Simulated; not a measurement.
A plane-wave DFT run (scalar-relativistic PAW potentials unless the input names others): input and command.

```yaml
crystal:
  lattice:
    - [0.0, 1.70489078, 1.70489078]
    - [1.70489078, 0.0, 1.70489078]
    - [1.70489078, 1.70489078, 0.0]
  atoms:
    - { symbol: Mg, position: [0.0, 0.0, 0.0] }
    - { symbol: Te, position: [0.75, 0.75, 0.75] }
basis:
  ecutwfc: 420
kpoints:
  mp_grid: { grid: [8, 8, 8] }
hamiltonian:
  xc: pbe
scf:
  occupations: { method: gaussian, width: 0.02 }
  max_iter: 80
output:
  forces: true
  eigenvalues: true
  stress: true
```

```bash
dft run input.yaml --threads 1 --pin off --max-ram 2560MiB --backend cpu --events-out ev --progress --plain --runs-dir out
```

Abridged log:
```
Basis set: ecut = 420 eV, 181 PW (Γ), exchange–correlation on 36×36×36 points (8 copies of the dense FFT grid, shifted against one another)
Bands: 17, of which v1, the nominal top of the filled ones, is band 13 counted from 1 (12 counted from 0)
Symmetry: 24 space group operations
k-points: 29 of 512 (time reversal used)
SCF iter   1: F=—  HF=-8830.471249 eV  |F-HF|=—  |Δ(HF+E_count)|=         —  Δρ=8.80e-1  dr2=4.61e1  ethr=1.77e-3  ⟨swp⟩=10.0  Hψ=3920  notcnv=0
SCF iter   2: F=—  HF=-8807.031196 eV  |F-HF|=—  |Δ(HF+E_count)|=    2.34e1  Δρ=2.58e-1  dr2=3.07e0  ethr=1.77e-3  ⟨swp⟩=8.8  Hψ=2245  notcnv=0  defer=5
SCF iter   3: F=—  HF=-8805.295807 eV  |F-HF|=—  |Δ(HF+E_count)|=    1.74e0  Δρ=6.98e-2  dr2=1.26e-1  ethr=1.77e-3  ⟨swp⟩=5.5  Hψ=1465  notcnv=0  defer=2
SCF iter   4: F=—  HF=-8805.313777 eV  |F-HF|=—  |Δ(HF+E_count)|=   1.80e-2  Δρ=5.74e-3  dr2=1.21e-3  ethr=4.86e-4  ⟨swp⟩=3.0  Hψ=1113  notcnv=0  defer=3
SCF iter   5: F=—  HF=-8805.313775 eV  |F-HF|=—  |Δ(HF+E_count)|=   1.86e-6  Δρ=1.32e-3  dr2=7.06e-5  ethr=4.65e-6  ⟨swp⟩=3.7  Hψ=1140  notcnv=0  defer=4
SCF iter   6: F=—  HF=-8805.313770 eV  |F-HF|=—  |Δ(HF+E_count)|=   4.82e-6  Δρ=1.47e-4  dr2=6.26e-7  ethr=2.72e-7  ⟨swp⟩=2.7  Hψ=830  notcnv=0  defer=4
SCF iter   7: F=-8805.313771 eV  HF=-8805.313771 eV  |F-HF|=6.28e-9  |Δ(HF+E_count)|=   2.93e-7  Δρ=1.86e-5  dr2=1.76e-8  ethr=3.85e-10  ⟨swp⟩=12.2  Hψ=3657  notcnv=0
Error: refused after 7 iterations: one_centre_occupation = 2.30e0 (threshold 2.00e0); read on the Mg atom at site 0 (counted from 0), in its partial waves of l = 2. The loop had accepted its state. The figure is how many electrons the atom's PAW partial-wave expansion lays in one spin orbital inside its sphere. Of a state that the partial waves describe, at an atom whose sphere does not reach far into another's, it is at most what a level can hold: about one, and more with the corrected tetrahedra; the threshold leaves room over one. Most likely the run has filled a ghost state, a level that t ...
```

Q: The run was meant for a cell not far from equilibrium. What is wrong with this input?

A: The fault is a lattice far too small (lattice vectors times 0.529). Setting it back cures it. The SCF loop closed, but the program refused the state that it reached. A reference run of the cell with lattice vectors 0.0000 3.2218 3.2218; 3.2218 0.0000 3.2218; 3.2218 3.2218 0.0000 Å and the atoms in their places converged with pressure 1.09 GPa, largest force 0.000 eV/Å, gap on the mesh 2.46 eV.

The run took 1.1 s on 1 thread of Intel(R) Xeon(R) Platinum 8488C (Sapphire Rapids), with other jobs on the host, peak memory 0.27 GiB.